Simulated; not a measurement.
The system is CaF2.

```
Ca F
1.0
     3.74957    0.00000    0.00000
     0.00000    3.74957    0.00000
     0.00000    0.00000    3.02289
Ca F
1 2
Direct
  0.00000 0.00000 0.50000
  0.50000 0.00000 0.00000
  0.00000 0.50000 0.00000
```

The cell comes from a database or a generator and needn't be the stable form of this composition.

Base run:

- Program: an electronic-structure code
- Functional: PBEsol0
- Potentials or basis: built-in PAW
- Cutoff: 420 eV (not typed: the program's choice for these potentials)
- k mesh: 4 × 4 × 5
- Occupations: fermi-dirac, width 0.05 eV
- Spin: no spin polarisation

Its results: band gap on the k mesh 8.17 eV, indirect (least direct gap 8.75 eV); pressure -5.0 GPa.

Task: After a change of settings the same cell gave: band gap on the k mesh 11.54 eV, indirect (least direct gap 12.10 eV); pressure -5.2 GPa. Which change was it?
A. functional from PBEsol0 to PBE0
B. functional from PBEsol0 to r2SCAN50; cutoff from 420 eV (not typed: the program's choice for these potentials) to 500 eV (not typed: the program's choice for these potentials)
C. functional from PBEsol0 to HF
D. functional from PBEsol0 to HSEsol

Result: B.

Caveats: the PAW data sets come from PBE, with cores solved anew for the run's functional, which leaves a small shift of forces and pressure; the thresholds are loose for stress.

Time and hardware: 10 timed runs behind this (inputs of 3 atoms) needed 16 to 32 s of wall time each (median 22 s), on one NVIDIA H100 GPU, with 2 threads of AMD EPYC 7R13 (Zen 3). Of these: r2SCAN50 band structure, 17 s; PBE0 band structure, 22 s; HSEsol band structure, 24 s; PBEsol0 band structure, 26 s; HF band structure, 32 s. This isn't a like-for-like benchmark. The hosts were shared, and the program was a development build.
